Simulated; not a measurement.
Crystal: MoPdRuRh.

```
Pd Rh Ru Mo
1.0
     2.77935    0.00000    0.00000
    -1.38968    2.40699    0.00000
     0.00000    0.00000    8.91732
Pd Rh Ru Mo
1 1 1 1
Direct
  0.00000 0.00000 0.12743
  0.33333 0.66667 0.86564
  0.33333 0.66667 0.38390
  0.00000 0.00000 0.62303
```

The cell comes from a database or a generator and needn't be the stable form of this composition.

Base run:

* Program: an electronic-structure code
* Functional: r2SCAN
* Potentials or basis: all-electron LAPW, scalar-relativistic
* Cutoff: 251 eV (chosen from the basis error)
* Basis error allowed: 0.002 eV/atom
* k mesh: 11 × 11 × 3
* Occupations: fermi-dirac, width 0.05 eV
* Spin: no spin polarisation

Its results: pressure -7.8 GPa; largest force 0.311 eV/Å.

Problem. The run is repeated on the same cell with these changes: functional from r2SCAN to LDA. What comes out?

Solution. Pressure -17.3 GPa; largest force 0.253 eV/Å.

Wall-clock times with 4 atoms in the input: LDA band structure, 1.8 min; r2SCAN band structure, 2.1 min. They ran on 2 threads of Arm Neoverse V1. Each time covers all that its run computed. The hosts were shared, and the program was a development build.
